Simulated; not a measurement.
# MgF2: stress in a strained cell

Aim: deform MgF2 (zz strain of -2 %) and compute stress, forces and field gradients with LAPW, PAW and all-electron datasets made for the crystal.

Program: an electronic-structure code. Level of theory: DFT LDA, scalar-relativistic. These are calculated values, not measurements.

**1. Starting point**

The structure is tetragonal, space group P4_2/mnm (No. 136). Conventional cell: a = 4.621 Å, b = 4.621 Å, c = 3.016 Å, α = 90.00°, β = 90.00°, γ = 90.00°. Mg (site symmetry mmm) is surrounded by 6 F at 1.98 Å. F (site symmetry m2m) has 3 Mg at 1.98 Å as nearest neighbours.

As a file:

```
CELL_PARAMETERS angstrom
4.62130 0.00000 0.00000
0.00000 4.62130 0.00000
0.00000 0.00000 3.01590
ATOMIC_POSITIONS crystal
Mg 0.00000 0.00000 0.00000
Mg 0.50000 0.50000 0.50000
F 0.30280 0.30280 0.00000
F 0.19720 0.80280 0.50000
F 0.69720 0.69720 0.00000
F 0.80280 0.19720 0.50000
```

Atoms are numbered in the order of the input: Mg1, Mg2, F3, F4, F5, F6.

**2. The deformed structure**

Space group P4_2/mnm before, P4_2/mnm after.

**3. LAPW, all electrons**

Contents of input.yaml:

```yaml
crystal:
  lattice:
    - [4.6213, 0.0, 0.0]
    - [0.0, 4.6213, 0.0]
    - [0.0, 0.0, 2.955582]
  atoms:
    - { symbol: Mg, position: [0.0, 0.0, 0.0] }
    - { symbol: Mg, position: [0.5, 0.5, 0.5] }
    - { symbol: F, position: [0.3028, 0.3028, 0.0] }
    - { symbol: F, position: [0.1972, 0.8028, 0.5] }
    - { symbol: F, position: [0.6972, 0.6972, 0.0] }
    - { symbol: F, position: [0.8028, 0.1972, 0.5] }
kpoints:
  mp_grid: { grid: [5, 5, 7] }
  band_path:
    path:
      - [0.0, 0.0, 0.0]
      - [0.0, 0.5, 0.0]
      - [0.5, 0.5, 0.0]
      - [0.0, 0.0, 0.0]
      - [0.0, 0.0, 0.5]
      - [0.0, 0.5, 0.5]
      - [0.5, 0.5, 0.5]
      - [0.0, 0.0, 0.5]
      - [0.0, 0.5, 0.0]
    npoints: 5
scf:
  occupations: { method: fermi_dirac, width: 0.02 }
hamiltonian:
  xc: lda
  pseudopotentials: { kind: all_electron, lapw: { basis_error: 0.001 } }
output:
  forces: true
  stress: true
  eigenvalues: true
```

Run with:

```
> dft run input.yaml --threads 2 --pin off --max-ram 8192MiB --backend cpu --events-out ev --progress --plain --runs-dir out
```

The program printed:

```text
LAPW: plane waves up to 9.929 Å⁻¹, error target 1.0e-3 eV per atom; small_component_spin mean_spin; F in spheres of 0.968 Å, 7 of its electrons in bands, Dirac shells []; Mg in spheres of 0.993 Å, 10 of its electrons in bands, Dirac shells []
Engine: dft
Pseudopotentials: kind: all_electron
Pseudopotential: Mg, LAPW, valence charge 10, Koelling and Harmon's equation, gaussian nucleus
Pseudopotential: F, LAPW, valence charge 7, Koelling and Harmon's equation, gaussian nucleus
Functional definition: SPW92
  exchange = slater_x
  correlation = pw_c
Crystal: 6 atoms, lattice volume = 63.121 Å³
Basis set: ecut = 375.62649765913926 eV, 1057 PW (Γ), exchange–correlation at level 2
Bands: 30, of which v1, the nominal top of the filled ones, is band 24 counted from 1 (23 counted from 0)
Symmetry: 16 space group operations
Space group: P42/mnm (ITA 136), of the structure as read, at distance tolerance 4.0e-5 Å
k-points: 24 of 175
Non-local potential: Mg, projectors of the file, none
Non-local potential: F, projectors of the file, none
Initial density: superposition of atomic densities (chi_scale 0.1, normalization cell, long waves kept (reshape's long-wave potential 0.01 eV rms))
Initial wavefunctions: plane waves of lowest kinetic energy (no species holds an atomic orbital)
Functional: x = slater, c = lda
iter 1 solved again at ethr=6.11e-3 eV; its pass at ethr=1.00e-1 eV (dr2=2.93e0 eV) is discarded
SCF iter   1: F=—  HF=-21688.302511 eV  |F-HF|=—  |Δ(HF+E_count)|=         —  Δρ=7.03e-2  dr2=2.93e0  ethr=6.11e-3  ⟨swp⟩=2.0  Hψ=4761  notcnv=0
preconditioner: auto → Resta (q_TF=auto, 2.607 Å⁻¹)  ε∞=2.6  [insulator: Δε(μ)=8.781 eV  Ē_g=21.047 eV  σ=0.020 eV  W_gap=1.00  n_scr=18 (ndim 8)  ℏωp=26.4 eV  f_vac=0.000  D(μ)=0.00/eV (n_scr^D=0)  ε∞_Penn≈2.6]
iter 2 solved again at ethr=3.19e-4 eV; its pass at ethr=6.11e-3 eV (dr2=1.53e-1 eV) is discarded
SCF iter   2: F=—  HF=-21686.018189 eV  |F-HF|=—  |Δ(HF+E_count)|=    2.28e0  Δρ=1.63e-2  dr2=1.53e-1  ethr=3.19e-4  ⟨swp⟩=2.1  Hψ=3871  notcnv=0
SCF iter   3: F=—  HF=-21685.861628 eV  |F-HF|=—  |Δ(HF+E_count)|=   1.57e-1  Δρ=1.70e-2  dr2=1.90e-1  ethr=3.18e-4  ⟨swp⟩=2.7  Hψ=2192  notcnv=0
SCF iter   4: F=—  HF=-21685.830480 eV  |F-HF|=—  |Δ(HF+E_count)|=   3.11e-2  Δρ=3.03e-3  dr2=6.03e-3  ethr=3.18e-4  ⟨swp⟩=2.0  Hψ=2160  notcnv=0
SCF iter   5: F=—  HF=-21685.829922 eV  |F-HF|=—  |Δ(HF+E_count)|=   5.58e-4  Δρ=5.39e-4  dr2=2.04e-4  ethr=1.26e-5  ⟨swp⟩=2.0  Hψ=2160  notcnv=0
SCF iter   6: F=—  HF=-21685.829896 eV  |F-HF|=—  |Δ(HF+E_count)|=   2.57e-5  Δρ=8.35e-5  dr2=5.28e-6  ethr=4.25e-7  ⟨swp⟩=2.0  Hψ=2016  notcnv=0
SCF iter   7: F=—  HF=-21685.829896 eV  |F-HF|=—  |Δ(HF+E_count)|=   3.66e-7  Δρ=1.86e-5  dr2=2.43e-7  ethr=1.10e-8  ⟨swp⟩=2.0  Hψ=2016  notcnv=0
SCF iter   8: F=-21685.829896 eV  HF=-21685.829896 eV  |F-HF|=2.29e-10  |Δ(HF+E_count)|=   1.07e-7  Δρ=1.98e-6  dr2=4.03e-9  ethr=5.06e-10  ⟨swp⟩=2.2  Hψ=2020  notcnv=0
SCF 1 converged in 8 iterations: F = -21685.829896 eV  dr2 = 4.03e-9
NSCF: frozen V_eff on 41 k-points
SCF converged after 8 iterations
Free energy (F): -21685.829896 eV
Harris-Foulkes:  -21685.829896 eV  (|F-HF|=2.29e-10)
Internal energy: -21685.829896 eV  (E = F + TS)
E sigma→0 (E₀):  -21685.829896 eV
Fermi energy:    5.706485 eV
--- Per-component energies (eV) ---
  E_band       = -822.853516
  E_kinetic    = 21659.548123
  E_xc         = -1928.303232
  E_electrostatic = -41417.074787  (all electrons and nuclei)
  E_smearing   = -0.000000  (= −TS)
  E_closure    = 0.000000  (closes the sum)
  E_atoms      = -21651.222390  (free atoms, spherical and without spin; not in F)
  Σ components = -21685.829896   (vs F -21685.829896, Δ=0.00e0)
  Basis errors (estimates in eV, not in F): energy 4.3e-4 per atom: plane waves 3.9e-4 (2.3e-4 summed), levels above the bands 3.1e-258, relativity 6.4e-9, radial functions 4.0e-5, core shells 9.7e-7; eigenvalues (radial functions only) 5.1e-6; not estimated: angular momenta, meshes, grids; target (lapw.basis_error) 1.0e-3; muffin-tin radii F 0.968 Å, Mg 0.993 Å
--- Forces (eV/Å), atoms counted from 1 ---
  atom   1  Mg     0.00000000     0.00000000     0.00000000
  atom   2  Mg     0.00000000     0.00000000     0.00000000
  atom   3  F     -0.03230858    -0.03230858     0.00000000
  atom   4  F      0.03230858    -0.03230858     0.00000000
  atom   5  F      0.03230858     0.03230858     0.00000000
  atom   6  F     -0.03230858     0.03230858     0.00000000
  max |Σ_I F_I| component: 0.00e0 eV/Å
--- Stress (GPa, compression-positive) ---
       -2.047563       0.000000       0.000000
        0.000000      -2.047563       0.000000
        0.000000       0.000000       2.417635
  P = ⅓ Tr σ = -0.5592 GPa (-5.592 kbar)
--- Band table (eV; the first three rows and the last of 24) ---
  k-point 0: bands = ["-67.6260", "-67.6248", "-35.0771", "-35.0771", "-35.0538", "-35.0533", "-35.0533", "-35.0498", "-18.3480", "-17.4227", "-17.4227", "-17.3392", "-2.1609", "-0.5628", "-0.1130", "-0.1130", "0.2055", "0.3217", "0.9511", "0.9511", "1.4723", "1.8215", "1.8215", "2.1803", "9.2320", "14.3471", "14.3471", "15.9829", "16.3765", "17.7316"]
  k-point 1: bands = ["-67.6252", "-67.6241", "-35.0738", "-35.0738", "-35.0659", "-35.0625", "-35.0528", "-35.0528", "-18.2569", "-17.4068", "-17.4068", "-17.3411", "-2.0156", "-0.4084", "-0.0430", "-0.0430", "0.0773", "0.1362", "0.7376", "0.7376", "1.0468", "1.7496", "1.7496", "2.0791", "9.8634", "14.8237", "14.8237", "16.2709", "16.4121", "17.7526"]
  k-point 2: bands = ["-67.6233", "-67.6226", "-35.0932", "-35.0909", "-35.0661", "-35.0661", "-35.0522", "-35.0522", "-18.0200", "-17.3752", "-17.3708", "-17.3708", "-1.6321", "-0.3872", "-0.1468", "0.0211", "0.0222", "0.0222", "0.2503", "0.4249", "0.4249", "1.5492", "1.5492", "1.7680", "11.3627", "15.9262", "15.9262", "16.2132", "16.5663", "17.7690"]
  k-point 23: bands = ["-67.6216", "-67.6216", "-35.1147", "-35.1143", "-35.0585", "-35.0579", "-35.0535", "-35.0533", "-17.5777", "-17.5490", "-17.3905", "-17.3843", "-1.7031", "-1.6443", "-0.9619", "-0.9515", "0.2501", "0.5600", "0.6423", "0.8759", "1.4117", "1.4744", "1.5869", "1.6280", "14.5640", "15.2919", "15.3493", "15.8455", "16.9960", "17.0469"]
```

It took 15 s on 2 threads of Arm Neoverse V2, shared host; peak memory 0.4 GiB.

Read from it: pressure -0.56 GPa; gap 7.05 eV, direct at Γ; largest force 0.046 eV/Å.

**4. PAW on the default files**

Contents of input.yaml:

```yaml
crystal:
  lattice:
    - [4.6213, 0.0, 0.0]
    - [0.0, 4.6213, 0.0]
    - [0.0, 0.0, 2.955582]
  atoms:
    - { symbol: Mg, position: [0.0, 0.0, 0.0] }
    - { symbol: Mg, position: [0.5, 0.5, 0.5] }
    - { symbol: F, position: [0.3028, 0.3028, 0.0] }
    - { symbol: F, position: [0.1972, 0.8028, 0.5] }
    - { symbol: F, position: [0.6972, 0.6972, 0.0] }
    - { symbol: F, position: [0.8028, 0.1972, 0.5] }
kpoints:
  mp_grid: { grid: [5, 5, 7] }
scf:
  occupations: { method: fermi_dirac, width: 0.02 }
hamiltonian:
  xc: lda
  pseudopotentials: { kind: paw }
output:
  forces: true
  stress: true
  eigenvalues: true
  efg: { contact_densities: true }
  write_density: true
  write_potential: true
  elf: true
  volumetric_format: npy
```

Run with:

```
> dft run input.yaml --threads 2 --pin off --max-ram 8192MiB --backend cpu --events-out ev --progress --plain --runs-dir out
```

The program printed:

```text
[... 1 set-up line as earlier in the session ...]
Pseudopotentials: kind: paw
Pseudopotential: Mg, paw, valence charge 10, recommended cutoff 420 eV (normal)
Pseudopotential: F, paw, valence charge 7, recommended cutoff 420 eV (normal)
[... 3 set-up lines as earlier in the session ...]
Crystal: 6 atoms, lattice volume = 63.121 Å³
Basis set: ecut = 420 eV, 1217 PW (Γ)
Bands: 30, of which v1, the nominal top of the filled ones, is band 24 counted from 1 (23 counted from 0)
[... 2 set-up lines as earlier in the session ...]
k-points: 24 of 175
Non-local potential: Mg, projectors of the file, l = 0: 3, l = 1: 2, l = 2: 1
Non-local potential: F, projectors of the file, l = 0: 2, l = 1: 2, l = 2: 1
PAW form: soft (Blöchl's): semilocal exchange-correlation on the pseudo side does not see the compensation charge
PAW frozen core: Mg, regenerated for the run's functional, and the local potential with it (the file was generated under x = pbe(κ = 0.804, μ = 0.2195149727645171), c = pbe(β = 0.06672455060314922))
PAW frozen core: F, regenerated for the run's functional, and the local potential with it (the file was generated under x = pbe(κ = 0.804, μ = 0.2195149727645171), c = pbe(β = 0.06672455060314922))
PAW one-centre angular grid: Mg, 110 points (default); XC on 64 Gauss nodes
PAW one-centre angular grid: F, 110 points (default); XC on 64 Gauss nodes
Initial density: superposition of atomic densities (neutral atoms: chi_scale 0, normalization atom), corrected by the library's trained network
Initial wavefunctions: pseudopotential atomic-orbital guess
[... 1 set-up line as earlier in the session ...]
SCF iter   1: F=—  HF=-6988.736846 eV  |F-HF|=—  |Δ(HF+E_count)|=         —  Δρ=2.18e-2  dr2=2.02e-1  ethr=1.77e-3  ⟨swp⟩=6.1  Hψ=3320  notcnv=0
preconditioner: auto → Resta (q_TF=auto, 2.607 Å⁻¹)  ε∞=2.8  [insulator: Δε(μ)=6.815 eV  Ē_g=19.465 eV  σ=0.020 eV  W_gap=1.00  n_scr=18 (ndim 8)  ℏωp=26.4 eV  f_vac=0.085  D(μ)=0.00/eV (n_scr^D=0)  ε∞_Penn≈2.8]
SCF iter   2: F=—  HF=-6988.667425 eV  |F-HF|=—  |Δ(HF+E_count)|=   6.94e-2  Δρ=5.04e-3  dr2=4.69e-3  ethr=4.21e-4  ⟨swp⟩=2.1  Hψ=1282  notcnv=0  defer=39
SCF iter   3: F=—  HF=-6988.665102 eV  |F-HF|=—  |Δ(HF+E_count)|=   2.32e-3  Δρ=2.16e-3  dr2=1.47e-3  ethr=9.77e-6  ⟨swp⟩=2.0  Hψ=1362  notcnv=0  defer=39
SCF iter   4: F=—  HF=-6988.664584 eV  |F-HF|=—  |Δ(HF+E_count)|=   5.17e-4  Δρ=3.41e-4  dr2=4.28e-5  ethr=3.06e-6  ⟨swp⟩=2.8  Hψ=1209  notcnv=0  defer=39
SCF iter   5: F=—  HF=-6988.664578 eV  |F-HF|=—  |Δ(HF+E_count)|=   6.10e-6  Δρ=4.60e-5  dr2=4.95e-7  ethr=8.92e-8  ⟨swp⟩=2.6  Hψ=1226  notcnv=0  defer=39
SCF iter   6: F=-6988.664578 eV  HF=-6988.664578 eV  |F-HF|=5.84e-8  |Δ(HF+E_count)|=   1.63e-7  Δρ=9.70e-6  dr2=3.29e-8  ethr=2.08e-10  ⟨swp⟩=12.2  Hψ=5247  notcnv=0
SCF 1 converged in 6 iterations: F = -6988.664578 eV  dr2 = 3.29e-8
SCF converged after 6 iterations
Free energy (F): -6988.664578 eV
Harris-Foulkes:  -6988.664578 eV  (|F-HF|=5.84e-8)
Internal energy: -6988.664578 eV  (E = F + TS)
E sigma→0 (E₀):  -6988.664578 eV
Fermi energy:    5.881979 eV
--- Per-component energies (eV) ---
  E_band       = -815.125619
  E_kinetic    = 982.300769
  E_local      = -5258.364926  (includes V_loc(G=0)·N_el)
  E_nonlocal   = 494.929980
  E_hartree    = 1887.147346
  E_xc         = -372.868639
  E_vxc        = -483.115342  (∫ρ·V_xc dr)
  E_paw        = -1293.208136  (= ΣΔE_a)
  E_vpaw       = -325.173348  (= ΣTr[D̂ρ^β])
  E_aug_tail   = 0.008093  (compensation charges beyond the density's cutoff)
  E_ewald      = -3429.363030
  E_core_change = 0.753966  (= ΣΔE_core)
  E_smearing   = -0.000000  (= −TS)
  E_closure    = 0.000000  (closes the sum)
  Σ components = -6988.664578   (vs F -6988.664578, Δ=0.00e0)
--- Forces (eV/Å), atoms counted from 1 ---
  atom   1  Mg     0.00000000    -0.00000000     0.00000000
  atom   2  Mg     0.00000000     0.00000000     0.00000000
  atom   3  F     -0.02974219    -0.02974219     0.00000000
  atom   4  F      0.02974219    -0.02974219     0.00000000
  atom   5  F      0.02974219     0.02974219     0.00000000
  atom   6  F     -0.02974219     0.02974219     0.00000000
  max |Σ_I F_I| component: 1.04e-17 eV/Å
--- Stress (GPa, compression-positive) ---
       -2.183366       0.000000       0.000000
        0.000000      -2.183366       0.000000
        0.000000       0.000000       2.225892
  P = ⅓ Tr σ = -0.7136 GPa (-7.136 kbar)
--- PAW observables at the nuclei: V_zz in 10²¹ V/m², potentials from the cell's mean, atoms counted from 1 ---
  atom   1  Mg V_zz =    -0.465604   η = 0.3563   by run symmetry: allowed
            electrostatic potential = -1100.207825 V   contact ρ = 7712.661030 e/Å³
  atom   2  Mg V_zz =    -0.465604   η = 0.3563   by run symmetry: allowed
            electrostatic potential = -1100.207825 V   contact ρ = 7712.661030 e/Å³
  atom   3  F  V_zz =    -4.834474   η = 0.4629   by run symmetry: allowed
            electrostatic potential = -735.791348 V   contact ρ = 3083.074123 e/Å³
  atom   4  F  V_zz =    -4.834474   η = 0.4629   by run symmetry: allowed
            electrostatic potential = -735.791348 V   contact ρ = 3083.074123 e/Å³
  atom   5  F  V_zz =    -4.834474   η = 0.4629   by run symmetry: allowed
            electrostatic potential = -735.791348 V   contact ρ = 3083.074123 e/Å³
  atom   6  F  V_zz =    -4.834474   η = 0.4629   by run symmetry: allowed
            electrostatic potential = -735.791348 V   contact ρ = 3083.074123 e/Å³
--- Band table (eV; the first three rows and the last of 24) ---
  k-point 0: bands = ["-67.4694", "-67.4683", "-34.9278", "-34.9278", "-34.9039", "-34.9039", "-34.9034", "-34.8994", "-18.1859", "-17.2554", "-17.2554", "-17.1730", "-1.9955", "-0.3933", "0.0528", "0.0528", "0.3696", "0.4865", "1.1162", "1.1162", "1.6360", "1.9864", "1.9864", "2.3475", "9.4158", "14.5224", "14.5224", "16.1466", "16.5431", "17.8944"]
  k-point 1: bands = ["-67.4687", "-67.4676", "-34.9246", "-34.9246", "-34.9156", "-34.9121", "-34.9034", "-34.9034", "-18.0941", "-17.2395", "-17.2395", "-17.1746", "-1.8501", "-0.2389", "0.1230", "0.1230", "0.2428", "0.3003", "0.9030", "0.9030", "1.2118", "1.9146", "1.9146", "2.2464", "10.0454", "14.9974", "14.9974", "16.4338", "16.5789", "17.9088"]
  k-point 2: bands = ["-67.4669", "-67.4661", "-34.9427", "-34.9404", "-34.9168", "-34.9168", "-34.9028", "-34.9028", "-17.8557", "-17.2082", "-17.2037", "-17.2037", "-1.4674", "-0.2217", "0.0172", "0.1879", "0.1879", "0.1893", "0.4162", "0.5894", "0.5894", "1.7145", "1.7145", "1.9349", "11.5407", "16.0958", "16.0958", "16.3774", "16.7327", "17.9225"]
  k-point 23: bands = ["-67.4652", "-67.4652", "-34.9641", "-34.9637", "-34.9093", "-34.9087", "-34.9041", "-34.9040", "-17.4110", "-17.3822", "-17.2236", "-17.2173", "-1.5375", "-1.4787", "-0.7946", "-0.7843", "0.4143", "0.7245", "0.8064", "1.0401", "1.5789", "1.6415", "1.7531", "1.7945", "14.7372", "15.4655", "15.5200", "16.0130", "17.1594", "17.2123"]
```

It took 1.7 s on 2 threads of Arm Neoverse V2, shared host; peak memory 0.34 GiB.

Read from it: pressure -0.71 GPa; gap on the k mesh 7.07 eV (an odd mesh misses the zone boundary); largest force 0.042 eV/Å; Vzz Mg1 -0.47 (η = 0.36), F3 -4.83 (η = 0.46) (10²¹ V/m²).

Density in a lattice plane of the grid's cell (edges 4.62 and 4.62 Å, at 0.000 of the third edge), which holds Mg and F.

Values in e/Å³, 12 rows by 12 columns:
```
10.23  2.96  0.16  0.06  0.03  0.03  0.05  0.12  0.22  0.24  0.24  2.98
 0.29  0.16  0.09  0.06  0.04  0.04  0.14  0.59  1.56  1.38  0.52  0.24
 0.07  0.06  0.06  0.05  0.04  0.07  0.32  2.28  9.47  7.50  1.38  0.24
 0.05  0.03  0.04  0.04  0.04  0.08  0.38  2.82 11.38  9.47  1.56  0.22
 0.03  0.03  0.04  0.07  0.08  0.09  0.23  0.96  2.82  2.28  0.59  0.12
 0.03  0.05  0.14  0.32  0.38  0.23  0.15  0.23  0.38  0.32  0.14  0.05
 0.03  0.12  0.59  2.28  2.82  0.96  0.23  0.09  0.08  0.07  0.04  0.03
 0.05  0.22  1.56  9.47 11.38  2.82  0.38  0.08  0.04  0.04  0.04  0.03
 0.07  0.24  1.38  7.50  9.47  2.28  0.32  0.07  0.04  0.05  0.06  0.06
 0.29  0.24  0.52  1.38  1.56  0.59  0.14  0.04  0.04  0.06  0.09  0.16
10.23  2.98  0.24  0.24  0.22  0.12  0.05  0.03  0.03  0.06  0.16  2.96
31.34 10.23  0.29  0.07  0.05  0.03  0.03  0.03  0.05  0.07  0.29 10.23
```
Columns run along the first of these edges and rows up along the second, over one cell in 12 and 12 even steps from the bottom left corner. Atoms in the plane (fractional): Mg at (0.00, 0.00), F at (0.30, 0.30), F at (0.70, 0.70).

ELF in the same plane.

Values, 12 rows by 12 columns:
```
0.40 0.41 0.04 0.02 0.01 0.01 0.06 0.33 0.49 0.37 0.04 0.39
0.12 0.04 0.03 0.03 0.02 0.02 0.35 0.73 0.81 0.81 0.52 0.04
0.03 0.02 0.03 0.03 0.01 0.05 0.58 0.82 0.66 0.72 0.81 0.37
0.04 0.01 0.02 0.01 0.02 0.07 0.59 0.80 0.54 0.66 0.81 0.49
0.02 0.01 0.02 0.05 0.07 0.04 0.27 0.75 0.80 0.82 0.73 0.33
0.01 0.06 0.35 0.58 0.59 0.27 0.06 0.27 0.59 0.58 0.35 0.06
0.02 0.33 0.73 0.82 0.80 0.75 0.27 0.04 0.07 0.05 0.02 0.01
0.04 0.49 0.81 0.66 0.54 0.80 0.59 0.07 0.02 0.01 0.02 0.01
0.03 0.37 0.81 0.72 0.66 0.82 0.58 0.05 0.01 0.03 0.03 0.02
0.12 0.04 0.52 0.81 0.81 0.73 0.35 0.02 0.02 0.03 0.03 0.04
0.40 0.39 0.04 0.37 0.49 0.33 0.06 0.01 0.01 0.02 0.04 0.41
0.17 0.40 0.12 0.03 0.04 0.02 0.01 0.02 0.04 0.03 0.12 0.40
```
Columns run along the first of these edges and rows up along the second, over one cell in 12 and 12 even steps from the bottom left corner. Atoms in the plane (fractional): Mg at (0.00, 0.00), F at (0.30, 0.30), F at (0.70, 0.70).

Both are smooth fields of the valence electrons: close to the nuclei they are not physical.

Maxima of ELF outside the ion cores: 0.82 in the shell around F, 0.6 Å from F.

(Part 1 of 2 ends here.)
